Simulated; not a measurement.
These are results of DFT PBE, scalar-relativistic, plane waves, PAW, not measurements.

Levels along Γ–M–K–Γ–A–L–H–A | L–M | H–K, in eV from the Fermi level, sorted by energy at each point. Points in fractions of the primitive reciprocal vectors: Γ (0.000 0.000 0.000), M (0.500 0.000 0.000), K (0.333 0.333 0.000), A (0.000 0.000 0.500), L (0.500 0.000 0.500), H (0.333 0.333 0.500).
```tsv
point	k (1/Å, with 2π)	band 23	band 24	band 25	band 26	band 27	band 28	band 29
Γ	0.000	-0.08	-0.08	0.66	0.66	1.78	3.15	4.93
-	0.126	-0.57	-0.36	0.52	0.91	1.89	3.47	5.23
-	0.253	-1.39	-0.83	0.09	1.29	1.89	4.13	5.51
-	0.379	-1.94	-1.34	-0.49	1.63	1.65	4.38	5.82
-	0.505	-2.17	-1.82	-1.09	1.20	1.89	4.21	6.36
-	0.631	-2.35	-2.26	-1.66	0.66	2.08	4.07	6.22
-	0.758	-2.65	-2.57	-2.11	0.23	2.19	4.00	5.98
M	0.884	-2.94	-2.75	-2.30	0.07	2.23	3.97	5.88
-	0.957	-2.94	-2.68	-2.10	0.05	2.09	4.02	5.62
-	1.030	-2.82	-2.51	-1.78	-0.02	1.73	4.14	5.19
-	1.103	-2.61	-2.29	-1.50	-0.14	1.26	4.19	5.06
-	1.176	-2.36	-2.04	-1.30	-0.29	0.75	4.04	5.34
-	1.249	-2.10	-1.77	-1.22	-0.42	0.27	3.88	5.85
-	1.321	-1.83	-1.51	-1.31	-0.46	-0.16	3.78	6.44
K	1.394	-1.55	-1.55	-1.39	-0.40	-0.40	3.74	6.77
-	1.540	-2.09	-1.82	-0.99	-0.19	-0.04	3.86	6.33
-	1.686	-2.36	-2.31	-0.45	0.07	0.63	4.16	5.97
-	1.832	-2.42	-2.26	0.02	0.39	1.25	4.54	5.76
-	1.978	-2.04	-2.02	0.34	0.70	1.69	4.91	5.21
-	2.124	-1.49	-1.33	0.51	0.90	1.91	4.44	5.34
-	2.269	-0.65	-0.51	0.59	0.86	1.91	3.57	5.31
Γ	2.415	-0.08	-0.08	0.66	0.66	1.78	3.15	4.93
-	2.502	-0.15	-0.15	0.75	0.75	1.64	3.19	5.04
-	2.588	-0.31	-0.31	0.95	0.95	1.28	3.33	5.28
-	2.674	-0.48	-0.48	0.79	1.18	1.18	3.55	5.57
-	2.760	-0.64	-0.64	0.25	1.41	1.41	3.85	5.85
-	2.846	-0.76	-0.76	-0.28	1.60	1.60	4.21	5.69
-	2.933	-0.84	-0.84	-0.73	1.74	1.74	4.54	5.57
A	3.019	-0.94	-0.86	-0.86	1.79	1.79	4.69	5.52
-	3.145	-1.60	-0.85	-0.24	1.40	1.61	4.86	5.37
-	3.272	-1.36	-0.85	0.06	0.74	1.20	4.58	5.76
-	3.398	-1.11	-0.90	-0.47	0.73	0.76	4.35	5.60
-	3.524	-1.74	-1.07	-0.40	0.43	0.83	4.35	5.32
-	3.650	-2.46	-1.35	-0.27	0.26	0.97	4.54	5.12
-	3.777	-2.71	-1.65	-0.28	0.19	1.15	4.78	5.03
L	3.903	-2.71	-1.78	-0.30	0.18	1.23	4.85	5.07
-	3.976	-2.75	-1.86	-0.66	0.52	1.33	4.92	5.11
-	4.049	-2.87	-2.02	-1.16	1.00	1.57	5.11	5.25
-	4.122	-2.98	-2.18	-1.64	1.45	1.86	5.43	5.50
-	4.195	-2.99	-2.28	-2.05	1.81	2.10	5.85	5.86
-	4.268	-3.00	-2.34	-2.33	2.10	2.27	6.28	6.35
-	4.340	-3.01	-2.45	-2.40	2.28	2.35	6.71	6.83
H	4.413	-3.01	-2.44	-2.44	2.36	2.36	7.02	7.12
-	4.559	-3.00	-2.51	-2.27	2.16	2.24	6.46	6.53
-	4.705	-2.42	-2.37	-1.97	1.58	2.01	5.90	5.91
-	4.851	-1.81	-1.73	-1.47	0.80	1.74	5.46	5.46
-	4.997	-1.52	-0.76	-0.63	0.01	1.44	5.16	5.24
-	5.143	-1.44	-0.62	0.01	0.34	1.24	5.04	5.15
-	5.288	-1.68	-0.84	-0.16	1.29	1.55	4.95	5.23
A	5.434	-0.94	-0.86	-0.86	1.79	1.79	4.69	5.52
L	5.434	-2.71	-1.78	-0.30	0.18	1.23	4.85	5.07
-	5.521	-2.71	-1.86	-0.43	0.29	1.29	4.68	4.90
-	5.607	-2.73	-2.06	-0.75	0.58	1.36	4.29	4.69
-	5.693	-2.74	-2.31	-1.16	0.97	1.26	4.10	4.50
-	5.779	-2.77	-2.55	-1.57	0.94	1.40	4.12	4.45
-	5.865	-2.81	-2.75	-1.94	0.54	1.80	4.07	4.79
-	5.952	-2.89	-2.80	-2.20	0.20	2.11	4.00	5.34
M	6.038	-2.94	-2.75	-2.30	0.07	2.23	3.97	5.88
H	6.038	-3.01	-2.44	-2.44	2.36	2.36	7.02	7.12
-	6.124	-3.00	-2.42	-2.42	2.21	2.21	6.79	7.24
-	6.210	-2.90	-2.36	-2.36	1.82	1.82	6.25	7.15
-	6.297	-2.56	-2.25	-2.25	1.31	1.31	5.57	7.02
-	6.383	-2.15	-2.09	-2.09	0.75	0.75	4.88	6.91
-	6.469	-1.89	-1.89	-1.77	0.22	0.22	4.30	6.83
-	6.556	-1.67	-1.67	-1.49	-0.21	-0.21	3.89	6.78
K	6.642	-1.55	-1.55	-1.39	-0.40	-0.40	3.74	6.77
```

The cell has space group P-3m1, 3 atoms and 50 electrons in the valence of the PAW potentials, and holds 2 elements, among them Te; it is relaxed at this level.

Cutoff 420 eV, k mesh 12×12×10. No spin polarisation.

Question: Which material gives these bands?

Answer: Te$_{2}$Pd, conventional cell a = 4.103 Å, b = 4.103 Å, c = 5.203 Å, α = 90.00°, β = 90.00°, γ = 120.00°. Other compounds weren't ruled out.

Spin-orbit coupling is left out, which matters for the bands of heavy elements.

It was relaxed from a cell as deposited in COD.

Wall time of the runs with 3 atoms in the input, where recorded: PBE single point, 64 s; PBE cell relaxation, 75 s. They ran on one thread of AMD EPYC 7R43 (Zen 3). Launch command: `dft run input.yaml --threads 1 --pin off --max-ram 2560MiB --backend cpu --events-out ev --progress --plain --runs-dir out`. The times give a sense of scale, and aren't a controlled comparison. The hosts were shared with other jobs. The program was a development build.
